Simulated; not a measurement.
Runs of the program on Ti2GeC. The structure is hexagonal, space group P6_3/mmc (No. 194). Conventional cell: a = 3.087 Å, b = 3.087 Å, c = 12.916 Å, α = 90.00°, β = 90.00°, γ = 120.00°. Around Ge (site symmetry -6m2) lie 6 Ti at 2.74 Å and 6 Ge at 3.09 Å. Ti (site symmetry 3m) has 3 C at 2.12 Å as nearest neighbours. Around C (site symmetry -3m) lie 6 Ti at 2.12 Å. The cell is a database's computed one.

| level | cutoff (eV) | gap on the mesh (eV) | pressure (GPa) | relaxed volume (Å³/atom) |
| --- | --- | --- | --- | --- |
| r2SCAN | 500 | none | 0.0 | (a) |
| RPBE | 420 | none | 0.0 | (b) |
| revPBE | 420 | none | 0.0 | 13.66 |
| BLYP | 420 | none | 0.0 | 14.02 |
| PBEsol | 420 | none | 0.0 | 13.02 |
| LDA | 420 | none | 0.0 | 12.69 |

Alike in all rows: task relaxation of cell and atoms; potentials or basis built-in PAW; no spin polarisation; cell relaxed; k mesh 10 × 10 × 2; smearing fermi-dirac 0.05 eV.

Question: Estimate the missing entries.

Answer: (a) 13.31; (b) 13.74.

Caveats: the plane-wave basis is chosen anew once the cell has moved, so the energies of steps on either side of that aren't comparable; the PAW data sets come from PBE, with cores solved anew for the run's functional, which leaves a small shift of forces and pressure.

A k mesh can miss the band edges, and the runs leave out spin-orbit coupling on Ge.

A gap of «none» marks a metal or a gap under the smearing width.

Runs at the PBE level aren't shown here.

Wall time of the runs with 8 atoms in the input: PBEsol cell relaxation, 12 s; RPBE cell relaxation, 16 s; revPBE cell relaxation, 17 s; LDA cell relaxation, 19 s; BLYP cell relaxation, 20 s; r2SCAN cell relaxation, 23 s. They ran on 4 threads of Arm Neoverse V2. Each time covers all that its run computed. The hosts were shared, so the times are rough. The program was a development build.
